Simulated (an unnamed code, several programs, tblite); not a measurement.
Energy against volume for LuF₃ (P-3m1) from a database structure, at fixed shape and fractional coordinates, computed by several methods (PBE and r2SCAN, where shown, with plane waves in the unnamed code); the cell shown is that of r2SCAN. With free coordinates or axes held, a curve is too stiff, and on another method's shape its minimum isn't the method's own volume. Space group P-3m1 (No. 164), trigonal; a = 3.866 Å, c = 4.268 Å in the conventional setting, 13.81 Å³ an atom. Lu is surrounded by 8 F at 2.13–2.28 Å; F is surrounded by 3 Lu at 2.28 Å; F is surrounded by 2 Lu at 2.13 Å. No spin polarisation and no zero-point or thermal motion. Energies count from each curve's lowest point; fits are third-order Birch-Murnaghan.

```yaml
crystal:
  lattice:
    - [3.86597, 0.00000, 0.00000]
    - [-1.93298, 3.34802, 0.00000]
    - [0.00000, 0.00000, 4.26754]
  atoms:
    - { symbol: Lu, position: [0.00000, 0.00000, 0.50000] }
    - { symbol: F, position: [0.33333, 0.66667, 0.60951] }
    - { symbol: F, position: [0.66667, 0.33333, 0.39049] }
    - { symbol: F, position: [0.00000, 0.00000, 0.00000] }
```

light PBE (260 eV, its own mesh), on the shape of the cell shown:
```
V (Å³/atom)  E (meV/atom)
     12.704         58.12
     13.257         58.06
     13.809          0.00
     14.361         18.06
     14.914         14.52
     15.466         58.13
```
The points scatter about a smooth fit, as a low cutoff and a light mesh can make them, so no fit is quoted.

Q: PBE, on the shape of its own relaxed cell, gives
```csv
V (Å³/atom),E (meV/atom)
13.518,19.68
13.949,4.75
14.380,0.00
14.812,4.12
15.243,15.59
```
What equilibrium volume and bulk modulus follow?

A: V₀ = 14.38 Å³ an atom and B₀ = 108 GPa.

GFN1-xTB (tblite), on the shape of the cell shown, as a cluster of 72 atoms at the zone centre:
```tsv
V (Å³/atom)	E (meV/atom)
12.152	266.85
12.981	172.26
13.809	97.02
14.638	40.10
15.466	0.00
```
This method gives a far smaller gap than DFT, or none.
The lowest point is an end point, so the minimum isn't bracketed.

GFN2-xTB (tblite), on the shape of the cell shown, as a cluster of 72 atoms at the zone centre:
```csv
V (Å³/atom),E (meV/atom)
12.152,185.25
12.981,127.64
13.809,77.61
14.638,35.15
15.466,0.00
```
The lowest point is an end point, so the minimum isn't bracketed.

r2SCAN, on the shape of its own relaxed cell:

| V (Å³/atom) | E (meV/atom) |
| --- | --- |
| 12.981 | 21.59 |
| 13.395 | 5.15 |
| 13.809 | 0.00 |
| 14.223 | 4.46 |
| 14.638 | 17.04 |

V₀ = 13.81 Å³ an atom and B₀ = 123 GPa.

The runs are scalar-relativistic, without spin-orbit coupling.

Wall times, where recorded: PBE single point in the unnamed code (11 runs, 4 atoms), 0.6 to 2 s each on 2 threads; r2SCAN single point in the unnamed code (5 runs, 4 atoms), 4 to 4.5 s each on 2 threads. They ran on Arm Neoverse V1. Each time covers all that its run computed. The hosts were shared, so the times are rough. The unnamed code was a development build.
